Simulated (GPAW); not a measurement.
The system is IrRh3.

```
Ir Rh
1.0
     3.81706    0.00000    0.00000
     0.00000    3.81706    0.00000
     0.00000    0.00000    3.81706
Ir Rh
1 3
Cartesian
  0.0000 0.0000 0.0000
  1.9085 1.9085 0.0000
  1.9085 0.0000 1.9085
  0.0000 1.9085 1.9085
```

The cell comes from a database or a generator and needn't be the stable form of this composition.

| Quantity | Value |
| --- | --- |
| Program | GPAW 26.7.0 |
| Task | relaxation of cell and atoms |
| Functional | PBEsol |
| Dispersion | D3 |
| Potentials or basis | PAW data sets generated in the run's folder for this functional |
| Cutoff | 600 eV |
| Basis | pw |
| k mesh | 7 × 7 × 7 |
| Occupations | fermi-dirac, width 0.05 eV |
| Spin | no spin polarisation |

At the start: pressure -11.3 GPa; volume 13.90 Å³/atom.

Question: Where does the relaxation end?

Answer: Over 4 steps the energy falls by 18.7 meV/atom and the volume is 13.40 Å³/atom (-3.6 %); space group Pm-3m (No. 221, to 0.05 Å).

Step by step:
```tsv
step	energy change (eV)	largest force (eV/Å)	pressure (GPa)	volume (Å³)
1	0.0000	0.0000	-11.29	55.61
2	-0.0358	0.0000	-8.32	55.03
3	-0.0747	0.0000	0.55	53.50
4	-0.0748	0.0000	-0.02	53.59
```

Final structure:
```xyz
4
Lattice="3.7702 0.0000 0.0000 0.0000 3.7702 0.0000 0.0000 0.0000 3.7702" Properties=species:S:1:pos:R:3 pbc="T T T"
Ir    0.0000    0.0000    0.0000
Rh    1.8851    1.8851    0.0000
Rh    1.8851    0.0000    1.8851
Rh    0.0000    1.8851    1.8851
```

Caveat: the real-space grid changes only in steps as the cell moves; pairwise dispersion overbinds metals, which lowers pressure and volume.

Timing: the PBEsol+D3 cell relaxation behind this (4 atoms in its input) took 3.3 min on one thread of Arm Neoverse V1. The host was shared with other jobs.
